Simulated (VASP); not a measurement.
Runs of VASP 6.6.1 on MgTe. All rows change the cell; the cell of one of them follows. The structure is hexagonal, space group P6_3/mmc (No. 194). The conventional cell has a = 3.971 Å, b = 3.971 Å, c = 7.014 Å, α = 90.00°, β = 90.00°, γ = 120.00°. Around Mg (site symmetry -3m) lie 6 Te at 2.89 Å. Around Te (site symmetry -6m2) lie 6 Mg at 2.89 Å. The cell comes from a database or a generator and needn't be the stable form of this composition.

| cell | gap on the mesh (eV) | pressure (GPa) |
| --- | --- | --- |
| strain -0.040 along x and y, +0.040 along z, atoms carried along | 0.41 | (b) |
| strain -0.080 along x and y, -0.040 along z, atoms carried along | (a) | 17.0 |
| strain -0.040 along x and y, -0.080 along z, atoms carried along | 0.41 | 12.5 |
| strain -0.080 along x and y, -0.080 along z, atoms carried along | 0.63 | 22.6 |

Alike in all rows: task single point; level LDA; potentials or basis VASP PAW LDA potentials, release 64 (Mg, Te); no spin polarisation; k mesh 9 × 9 × 4; cutoff (eV) 520; smearing gaussian 0.05 eV.

Question: Fill in the values left out.

Answer: (a) 0.58; (b) 2.3.

Caveats: spin-orbit coupling is left out, which moves the levels of the heavy elements; an odd mesh through Γ misses points on the zone boundary, where band edges often lie; so large a pressure means that the cell lies far from this level's equilibrium, or that cutoff or potentials fall short (some runs).

A k mesh can miss the band edges, and the runs leave out spin-orbit coupling on Te.

Cost: 3 timed runs behind this (LDA single point; inputs of 4 atoms) took 30 to 40 s of wall time each, on one MPI rank of Intel Xeon Platinum 8259CL (Skylake/Cascade Lake). Launch command: `mpirun -np 1 vasp_std > vasp.out`. The hosts were shared with other jobs, which can slow a run.
